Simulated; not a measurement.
**How far is PAW off for TiRh₃?**

```
Ti Rh
1.0
     3.82200    0.00000    0.00000
     0.00000    3.82200    0.00000
     0.00000    0.00000    3.82200
Ti Rh
1 3
Direct
  0.00000 0.00000 0.00000
  0.00000 0.50000 0.50000
  0.50000 0.00000 0.50000
  0.50000 0.50000 0.00000
```

Atoms are numbered in the order listed.

The cell comes from COD entry 1537861, which wasn't checked; take it as a given geometry.

Spin polarisation is left out, and whether a magnetic state lies lower isn't shown here.

Levels of theory: DFT, PBE, PAW with the program's default frozen-core files, scalar-relativistic; DFT, PBE, all-electron PAW with datasets made for the crystal, scalar-relativistic; DFT, PBE, all-electron LAPW, scalar-relativistic.

For PAW: a Γ-centred 9×9×9 k mesh, Fermi–Dirac smearing of 0.08 eV, cutoff 420 eV, no spin polarisation. The crystal-made all-electron datasets (AE datasets) take a cutoff of 300 eV at this cell. LAPW targets a basis error of 1 meV/atom. The runs share mesh, smearing and spin set-up. Plane-wave (PAW) pressures include the program's estimate of the Pulay term.

Stress and pressure are positive in compression.

No spin–orbit coupling: at heavy atoms the gradients can be off by tens of per cent for that reason.

In a metal, gradients converge slowly with the k mesh: the values move by tens of per cent from one mesh to another, at times in sign, so only the comparison on one mesh counts.

Levels count from the Fermi level.

```json
{"quantity": "pressure (GPa)", "PAW": "5.11", "AE datasets": "5.11", "LAPW": "5.11"}
{"quantity": "highest filled level at Γ (eV)", "PAW": "-0.251", "AE datasets": "-0.249", "LAPW": "-0.249"}
{"quantity": "lowest empty level at Γ (eV)", "PAW": "0.792", "AE datasets": "0.794", "LAPW": "0.794"}
{"quantity": "highest filled level at X (eV)", "PAW": "-0.942", "AE datasets": "-0.942", "LAPW": "-0.942"}
{"quantity": "lowest empty level at X (eV)", "PAW": "0.044", "AE datasets": "0.045", "LAPW": "0.045"}
{"quantity": "field gradient Vzz at Rh2 (10²¹ V/m²)", "PAW": "?", "AE datasets": "?", "LAPW": "–"}
```

Q: What belongs in the row "field gradient Vzz at Rh2 (10²¹ V/m²)", column "AE datasets"?

A: -3.42.

Q: What belongs in the row "field gradient Vzz at Rh2 (10²¹ V/m²)", column "PAW"?

A: -3.37.

Time and hardware: 3 timed runs behind this (inputs of 4 atoms) took 18 to 41 s of wall time each, on one thread (processor not recorded). The program was a development build.
